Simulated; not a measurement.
Crystal: SiO2.

```
Si O
1.0
     4.91656    0.00000    0.00000
    -2.45828    4.25786    0.00000
     0.00000    0.00000    5.43163
Si O
3 6
Direct
  0.46880 0.00000 0.66667
  0.53120 0.53120 0.00000
  0.00000 0.46880 0.33333
  0.73144 0.14454 0.45218
  0.85546 0.58690 0.11885
  0.41310 0.26856 0.78551
  0.26856 0.41310 0.21449
  0.58690 0.85546 0.88115
  0.14454 0.73144 0.54782
```

The cell comes from a database or a generator and needn't be the stable form of this composition.

```yaml
Program: an electronic-structure code
Task: relaxation of cell and atoms
Functional: PBE
Potentials_or_basis: built-in PAW
Cutoff: "420 eV (not typed: the program's choice for these potentials)"
k_mesh: 6 × 6 × 5
Occupations: fermi-dirac, width 0.05 eV
Spin: no spin polarisation
```

At the start: volume 12.63 Å³/atom.

How do energy, volume and symmetry change on relaxing?

It ends after 10 steps and the volume is 13.36 Å³/atom (+5.7 %); space group P3_221 (No. 154, to 0.05 Å).

Step by step:
```tsv
step	energy change (eV)	largest force (eV/Å)	volume (Å³)
1	0.0000	0.2841	113.71
2	-0.0352	0.1413	115.51
3	-0.0440	0.0398	117.53
4	-0.0438	0.0397	118.41
5	-0.0428	0.0178	118.94
6	-0.0429	0.0011	118.95
7	-0.0685	0.0009	118.95
8	-0.0664	0.0048	119.89
9	-0.0653	0.0010	120.22
10	-0.0701	0.0011	120.22
```

Final structure:
```
Si O
1.0
     5.01973    0.00000    0.00000
    -2.50987    4.34722    0.00000
     0.00000    0.00000    5.50905
Si O
3 6
Direct
  0.47645 0.00000 0.66667
  0.52355 0.52355 0.00000
  0.00000 0.47645 0.33333
  0.74412 0.15858 0.46116
  0.84142 0.58554 0.12783
  0.41446 0.25588 0.79449
  0.25588 0.41446 0.20551
  0.58554 0.84142 0.87217
  0.15858 0.74412 0.53884
```

Caveat: the plane-wave basis is chosen anew once the cell has moved, so the energies of steps on either side of that aren't comparable; the pressure holds a Pulay correction of +0.6 GPa for the finite cutoff.

The PBE cell relaxation behind this (9 atoms in its input) took 34 s on 4 threads of Arm Neoverse V1, with a peak memory of 0.44 GiB. Launch command: `dft run input.yaml --threads 4 --pin off --max-ram 11264MiB --backend cpu --events-out ev --progress --plain --runs-dir out`. The host was shared, and the program was a development build.
